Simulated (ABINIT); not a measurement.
# Li2Se (Fm-3m) in ABINIT: notebook

The runs below take Li2Se through single point, with PBEsol.

Everything below comes from runs of ABINIT 10.8.3 (patched build). Logs are shortened: lines on timing, memory, paths and dates and some standing lists are left out, and cuts for length are marked. The log counts tension as positive stress, the text compression.

## Step 1: Starting point

Symmetry: Fm-3m, No. 225, cubic system. The conventional cell has a = 6.005 Å, b = 6.005 Å, c = 6.005 Å, α = 90.00°, β = 90.00°, γ = 90.00°. Around Se (site symmetry m-3m) lie 8 Li at 2.60 Å. Around Li (site symmetry -43m) lie 4 Se at 2.60 Å.

## Step 2: Single point, PBEsol

Contents of run.abi:

```
# Pseudopotentials
pp_dirpath "./"
pseudos "Se.GGA_PBE-dft.xml, Li.GGA_PBE-dft.xml"

# Structure
acell 4.246176221 4.246176221 4.246176221 Angstrom
rprim
     0.0000000000     0.7071067812     0.7071067812
     0.7071067812     0.0000000000     0.7071067812
     0.7071067812     0.7071067812     0.0000000000
ntypat 2
znucl 34 3
natom 3
typat 1 2 2
xred
     0.0000000000     0.0000000000     0.0000000000
     0.7500000000     0.7500000000     0.7500000000
     0.2500000000     0.2500000000     0.2500000000

# Plane-wave basis
ecut 326.536635 eV
pawecutdg 24.0
pawxcdev 0
pawovlp 30

# k points
kptopt 1
ngkpt 6 6 6
nshiftk 1
shiftk 0.0 0.0 0.0

# Exchange and correlation
ixc -116133

# Bands and occupations
nband 15
occopt 3
tsmear 0.05 eV

# SCF cycle
nstep 100
tolvrs 1.0e-9

# Output
iomode 3
prtwf 0
prteig 0
prtebands 0
enunit 1
prtvol 2
prtden 1
prtvha 1
prtvclmb 1
prtpot 1
```

Potentials or basis: unnamed-code PAW PBE default generated set, frozen core.

Run with:

```console
abinit run.abi > log 2>&1
```

run.abo:

```text
[... set-up lines left out ...]
 ETOT  1  -148.48966703058    -1.485E+02 6.597E+01 2.332E-01
 ETOT  2  -149.06579402958    -5.761E-01 1.233E-01 4.193E-01
 ETOT  3  -149.06312075971     2.673E-03 1.182E-02 2.170E-01
 ETOT  4  -149.06081035041     2.310E-03 3.015E-03 1.465E-02
 ETOT  5  -149.06092755548    -1.172E-04 2.652E-03 2.386E-03
 ETOT  6  -149.06089052707     3.703E-05 3.467E-03 1.271E-04
 ETOT  7  -149.06089414595    -3.619E-06 1.987E-03 8.481E-06
 ETOT  8  -149.06089411725     2.871E-08 1.671E-03 3.014E-07
 ETOT  9  -149.06089411690     3.481E-10 6.747E-04 2.296E-08
 ETOT 10  -149.06089411672     1.794E-10 4.720E-04 2.723E-09
 ETOT 11  -149.06089411668     3.996E-11 1.715E-04 3.293E-10

 At SCF step   11       nres2   =  3.29E-10 < tolvrs=  1.00E-09 =>converged.

 Cartesian components of stress tensor (hartree/bohr^3)
  sigma(1 1)=  3.98886214E-05  sigma(3 2)=  0.00000000E+00
  sigma(2 2)=  3.98886214E-05  sigma(3 1)=  0.00000000E+00
  sigma(3 3)=  3.98886214E-05  sigma(2 1)=  0.00000000E+00

--- !ResultsGS
iteration_state: {dtset: 1, }
comment   : Summary of ground state results
lattice_vectors:
- [  0.0000000,   5.6739027,   5.6739027, ]
- [  5.6739027,   0.0000000,   5.6739027, ]
- [  5.6739027,   5.6739027,   0.0000000, ]
lattice_lengths: [   8.02411,    8.02411,    8.02411, ]
lattice_angles: [ 60.000,  60.000,  60.000, ] # degrees, (23, 13, 12)
lattice_volume:   3.6532185E+02
convergence: {deltae:  3.996E-11, res2:  3.293E-10, residm:  1.715E-04, diffor: null, }
etotal    :  -1.49060894E+02
entropy   :   0.00000000E+00
fermie    :   5.33000971E-02
cartesian_stress_tensor: # hartree/bohr^3
- [  3.98886214E-05,   0.00000000E+00,   0.00000000E+00, ]
- [  0.00000000E+00,   3.98886214E-05,   0.00000000E+00, ]
- [  0.00000000E+00,   0.00000000E+00,   3.98886214E-05, ]
pressure_GPa:  -1.1736E+00
xred      :
- [  0.0000E+00,   0.0000E+00,   0.0000E+00, Se]
- [  7.5000E-01,   7.5000E-01,   7.5000E-01, Li]
- [  2.5000E-01,   2.5000E-01,   2.5000E-01, Li]
cartesian_forces: # hartree/bohr
- [  9.88680605E-31,  -4.94340303E-30,   2.96604182E-30, ]
- [ -6.42642393E-30,   5.43774333E-30,  -1.33471882E-29, ]
- [  5.43774333E-30,  -4.94340303E-31,   1.03811464E-29, ]
force_length_stats: {min:   5.84911334E-30, max:   1.57802221E-29, mean:   1.11196183E-29, }
...

 Integrated electronic density in atomic spheres:
 ------------------------------------------------
 Atom  Sphere_radius  Integrated_density
    1        2.63806         15.26063990
    2        2.63806          2.80587626
    3        2.63806          2.80587626

================================================================================

 ----iterations are completed or convergence reached----

 Mean square residual over all n,k,spin=   14.057E-07; max=  17.149E-05
   0.0000  0.0000  0.0000    1  1.15628E-11 kpt; spin; max resid(k); each band:
  2.76E-13 2.76E-13 2.76E-13 2.65E-14 2.65E-14 6.53E-14 3.60E-16 2.76E-12
  1.19E-14 1.19E-14 1.45E-14 1.86E-12 1.16E-11 1.15E-11 1.11E-11
   0.1667  0.0000  0.0000    1  7.52001E-12 kpt; spin; max resid(k); each band:
  3.75E-13 2.80E-13 2.80E-13 8.02E-15 8.02E-15 9.07E-14 4.49E-13 1.96E-12
  7.61E-13 1.04E-13 1.04E-13 2.10E-12 7.52E-12 7.45E-12 7.47E-12
   0.3333  0.0000  0.0000    1  7.73629E-12 kpt; spin; max resid(k); each band:
  4.87E-13 2.13E-13 2.13E-13 8.20E-14 8.20E-14 3.98E-13 1.13E-12 1.63E-12
  1.18E-12 7.77E-14 7.57E-14 3.35E-12 7.74E-12 7.63E-12 6.36E-12
   0.5000  0.0000  0.0000    1  1.07673E-11 kpt; spin; max resid(k); each band:
  4.55E-13 1.72E-13 1.72E-13 1.11E-13 1.11E-13 2.29E-14 1.99E-12 1.50E-12
  1.17E-12 1.71E-13 4.02E-14 4.03E-12 1.08E-11 9.89E-12 1.55E-12
   0.1667  0.1667  0.0000    1  2.81760E-11 kpt; spin; max resid(k); each band:
  4.12E-13 2.76E-13 2.76E-13 2.27E-14 2.19E-14 4.83E-14 6.63E-13 1.82E-12
  5.84E-13 3.62E-13 3.68E-13 1.74E-12 8.04E-12 8.95E-12 2.82E-11
   0.3333  0.1667  0.0000    1  2.30644E-11 kpt; spin; max resid(k); each band:
  5.03E-13 2.23E-13 2.91E-13 1.76E-13 5.12E-14 2.30E-13 1.31E-12 1.51E-12
[... 16 lines left out ...]
  -0.3333  0.3333  0.0000    1  1.71488E-04 kpt; spin; max resid(k); each band:
  5.68E-13 1.92E-13 2.49E-14 2.20E-13 1.92E-13 8.66E-13 1.59E-12 1.16E-12
  1.18E-12 2.11E-13 6.23E-13 4.64E-12 4.71E-12 1.34E-06 1.71E-04
   0.5000  0.5000  0.0000    1  8.30619E-08 kpt; spin; max resid(k); each band:
  6.44E-13 2.28E-15 2.29E-15 3.25E-13 1.92E-15 3.52E-14 2.88E-12 3.92E-13
[... 16 lines left out ...]
    2       0.000000000000      0.000000000000     -0.000000000000
    3      -0.000000000000     -0.000000000000     -0.000000000000

 cartesian coordinates (angstrom) at end:
    1      0.00000000000000     0.00000000000000     0.00000000000000
    2      4.50375000005893     4.50375000005893     4.50375000005893
    3      1.50125000001964     1.50125000001964     1.50125000001964

 cartesian forces (hartree/bohr) at end:
    1      0.00000000000000    -0.00000000000000     0.00000000000000
    2     -0.00000000000000     0.00000000000000    -0.00000000000000
    3      0.00000000000000    -0.00000000000000     0.00000000000000
 frms,max,avg= 6.8378778E-30 1.3347188E-29   0.000E+00  0.000E+00  0.000E+00 h/b

 cartesian forces (eV/Angstrom) at end:
    1      0.00000000000000    -0.00000000000000     0.00000000000000
    2     -0.00000000000000     0.00000000000000    -0.00000000000000
    3      0.00000000000000    -0.00000000000000     0.00000000000000
 frms,max,avg= 3.5161782E-28 6.8634001E-28   0.000E+00  0.000E+00  0.000E+00 e/A
 length scales=  8.024110140032  8.024110140032  8.024110140032 bohr
              =  4.246176221000  4.246176221000  4.246176221000 angstroms
 Fermi (or HOMO) energy (eV) =   1.45037   Average Vxc (eV)=  -8.25018
 Eigenvalues (   eV  ) for nkpt=  16  k points:
 kpt#   1, nband= 15, wtk=  0.00463, kpt=  0.0000  0.0000  0.0000 (reduced coord)
 -45.53718  -45.53718  -45.53718  -45.53361  -45.53361  -43.97384  -43.94848  -11.33936
   0.07400    0.07400    0.07400    3.31011    5.65005    5.65005    5.65005
 kpt#   2, nband= 15, wtk=  0.03704, kpt=  0.1667  0.0000  0.0000 (reduced coord)
 -45.53720  -45.53703  -45.53703  -45.53353  -45.53353  -43.97200  -43.94984  -11.25577
  -0.96738   -0.08054   -0.08054    4.05859    6.01240    6.01240    6.27538
 kpt#   3, nband= 15, wtk=  0.03704, kpt=  0.3333  0.0000  0.0000 (reduced coord)
 -45.53765  -45.53714  -45.53714  -45.53377  -45.53377  -43.96710  -43.95412  -11.07458
  -2.32327   -0.34196   -0.34196    4.80710    6.14437    6.14437    7.41416
 kpt#   4, nband= 15, wtk=  0.01852, kpt=  0.5000  0.0000  0.0000 (reduced coord)
 -45.53758  -45.53696  -45.53696  -45.53356  -45.53356  -43.96068  -43.95998  -10.97563
  -2.86217   -0.45509   -0.45509    5.09636    5.97195    5.97195    7.85335
 kpt#   5, nband= 15, wtk=  0.02778, kpt=  0.1667  0.1667  0.0000 (reduced coord)
 -45.53723  -45.53675  -45.53675  -45.53364  -45.53351  -43.97156  -43.95006  -11.22848
  -0.80707   -0.38752   -0.38752    4.23776    5.78790    6.51682    6.51682
 kpt#   6, nband= 15, wtk=  0.11111, kpt=  0.3333  0.1667  0.0000 (reduced coord)
 -45.53739  -45.53700  -45.53698  -45.53361  -45.53353  -43.96804  -43.95301  -11.07982
[... 16 lines left out ...]
 kpt#  12, nband= 15, wtk=  0.05556, kpt= -0.3333  0.3333  0.0000 (reduced coord)
 -45.53745  -45.53735  -45.53697  -45.53370  -45.53353  -43.96022  -43.96010  -10.88881
  -2.25280   -1.83841   -0.91838    4.57333    7.28624    8.37853    8.60709
 kpt#  13, nband= 15, wtk=  0.01389, kpt=  0.5000  0.5000  0.0000 (reduced coord)
 -45.53803  -45.53715  -45.53715  -45.53376  -45.53372  -43.96481  -43.95552  -10.86605
  -2.22067   -1.37604   -1.37604    2.91502    6.20250   10.29146   10.29146
 kpt#  14, nband= 15, wtk=  0.11111, kpt=  0.5000  0.3333  0.1667 (reduced coord)
 -45.53762  -45.53724  -45.53702  -45.53367  -45.53361  -43.96475  -43.95587  -10.95495
  -2.18757   -1.37073   -0.87556    4.78755    6.37003    6.93395    8.65741
 kpt#  15, nband= 15, wtk=  0.11111, kpt= -0.3333  0.3333  0.1667 (reduced coord)
 -45.53749  -45.53731  -45.53708  -45.53363  -45.53363  -43.96025  -43.96009  -10.88881
  -2.34708   -1.55908   -1.14168    5.21922    6.01157    8.26986    8.77088
 kpt#  16, nband= 15, wtk=  0.05556, kpt= -0.3333  0.5000  0.1667 (reduced coord)
 -45.53765  -45.53715  -45.53702  -45.53368  -45.53354  -43.96241  -43.95778  -10.86056
  -2.03959   -1.63270   -1.62274    4.20614    7.08362    7.53041    9.30071
 Total charge density [el/Bohr^3]
)     Maximum=    6.7258E+00  at reduced coord.    0.0000    0.0000    0.0000
)Next maximum=    5.9010E+00  at reduced coord.    0.0000    0.0278    0.9722
)     Minimum=    1.6139E-03  at reduced coord.    0.5000    0.5000    0.5000
)Next minimum=    1.6382E-03  at reduced coord.    0.5000    0.5000    0.4722
   Integrated=    2.2000E+01

--- !EnergyTerms
iteration_state     : {dtset: 1, }
comment             : Components of total free energy in Hartree
kinetic             :  6.02869693532886E+00
hartree             :  5.25621402461683E+01
xc                  : -4.62155882402093E+00
Ewald energy        : -6.30006885831654E+01
psp_core            :  2.62796550997209E+00
local_psp           : -1.13581213416813E+02
PAW spherical_terms : -2.90762307644134E+01
internal            : -1.49060888896944E+02
'-kT*entropy'       :  1.13238566205484E-16
total_energy        : -1.49060888896944E+02
total_energy_eV     : -4.05615342194400E+03
...

--- !EnergyTermsDC
iteration_state     : {dtset: 1, }
comment             : '"Double-counting" decomposition of free energy'
band_energy         : -2.43004172556411E+01
Ewald energy        : -6.30006885831654E+01
psp_core            :  2.62796550997209E+00
xc_dc               : -5.25080566698096E+01
PAW spherical_terms : -1.18796971180337E+01
internal            : -1.49060894116678E+02
'-kT*entropy'       :  1.13238566205484E-16
total_energy_dc     : -1.49060894116678E+02
total_energy_dc_eV  : -4.05615356398019E+03
...

--- !EnergyTermsWithPAWCore
iteration_state     : {dtset: 1, }
comment             : 'Components of total free energy, including PAW core contributions'
Total energy        : -2.41191483751262E+03
Total energy DC     : -2.41191484273235E+03
Total energy (eV)   : -6.56315462359684E+04
Total energy DC (eV): -6.56315463780046E+04
...

 Cartesian components of stress tensor (hartree/bohr^3)
  sigma(1 1)=  3.98886214E-05  sigma(3 2)=  0.00000000E+00
  sigma(2 2)=  3.98886214E-05  sigma(3 1)=  0.00000000E+00
  sigma(3 3)=  3.98886214E-05  sigma(2 1)=  0.00000000E+00

-Cartesian components of stress tensor (GPa)         [Pressure= -1.1736E+00 GPa]
- sigma(1 1)=  1.17356376E+00  sigma(3 2)=  0.00000000E+00
- sigma(2 2)=  1.17356376E+00  sigma(3 1)=  0.00000000E+00
- sigma(3 3)=  1.17356376E+00  sigma(2 1)=  0.00000000E+00

== END DATASET(S) ==============================================================
================================================================================

 -outvars: echo values of variables after computation  --------
            acell      8.0241101400E+00  8.0241101400E+00  8.0241101400E+00 Bohr
           etotal     -1.4906089412E+02
            fcart      9.8868060516E-31 -4.9434030258E-30  2.9660418155E-30
                      -6.4264239335E-30  5.4377433284E-30 -1.3347188170E-29
                       5.4377433284E-30 -4.9434030258E-31  1.0381146354E-29
            rprim      0.0000000000E+00  7.0710678120E-01  7.0710678120E-01
                       7.0710678120E-01  0.0000000000E+00  7.0710678120E-01
                       7.0710678120E-01  7.0710678120E-01  0.0000000000E+00
           strten      3.9888621423E-05  3.9888621423E-05  3.9888621423E-05
                       0.0000000000E+00  0.0000000000E+00  0.0000000000E+00
           xangst      0.0000000000E+00  0.0000000000E+00  0.0000000000E+00
                       4.5037500001E+00  4.5037500001E+00  4.5037500001E+00
                       1.5012500000E+00  1.5012500000E+00  1.5012500000E+00
             xred      0.0000000000E+00  0.0000000000E+00  0.0000000000E+00
                       7.5000000000E-01  7.5000000000E-01  7.5000000000E-01
                       2.5000000000E-01  2.5000000000E-01  2.5000000000E-01
 Calculation completed.
```

It took 54 s on 1 thread of Arm Neoverse V1, shared host; peak memory 0.25 GiB.

What came out:

```
Free energy            : -4056.1536 eV
Pressure               : -1.2 GPa
Band gap on the k mesh : 2.84 eV, indirect (least direct gap 3.24 eV)
```

Caveat: the PAW data sets were made with another functional, which shifts forces and pressure a little; the atomic spheres overlap. A k mesh can miss the band edges.

## Step 3: Single point, PBEsol

Contents of run.abi:

```
pp_dirpath "./"
pseudos "Se.GGA_PBE-JTH.xml, Li.GGA_PBE-JTH.xml"

acell 3*1.0 Angstrom
rprim
     0.0000000000     3.0025000000     3.0025000000
     3.0025000000     0.0000000000     3.0025000000
     3.0025000000     3.0025000000     0.0000000000
ntypat 2
znucl 34 3
natom 3
typat 1 2 2
xred
     0.0000000000     0.0000000000     0.0000000000
     0.7500000000     0.7500000000     0.7500000000
     0.2500000000     0.2500000000     0.2500000000

ecut 353.748021 eV
pawecutdg 26.0
pawxcdev 0

kptopt 1
ngkpt 6 6 6
nshiftk 1
shiftk 0.0 0.0 0.0

ixc -116133

nband 10
occopt 3
tsmear 0.00183747

nstep 100
tolvrs 1.0e-9

iomode 3
prtwf 0
prtden 0
prteig 0
prtebands 0
```

Potentials or basis: JTH PAW PBE v2.0.

Run with:

```console
abinit run.abi > log 2>&1
```

Wall time 12 s (1 thread of Arm Neoverse V1, shared host); peak memory 0.09 GiB.

The run converged. Its results:

| Property | Result |
| --- | --- |
| Free energy | -670.3930 eV |
| Pressure | -1.0 GPa |
| Band gap on the k mesh | 2.83 eV, indirect (least direct gap 3.24 eV) |
| Valence electrons inside the program's atomic spheres | Se 4.02; Li 2.07 |

Levels at points of the mesh, in eV from the valence-band top:
```csv
k point,band 4,band 5,band 6,band 7,band 8,band 9
"(0.00, 0.00, 0.00)",0.00,0.00,0.00,3.24,5.56,5.56
"(0.50, 0.00, 0.00)",-2.94,-0.53,-0.53,5.01,5.88,5.88
"(0.50, 0.50, 0.00)",-2.30,-1.45,-1.45,2.83,6.12,10.24
```

Caveat: the PAW data sets were made with another functional, which shifts forces and pressure a little. Expect the measured gap to be larger: semilocal functionals such as PBEsol lack the derivative discontinuity.
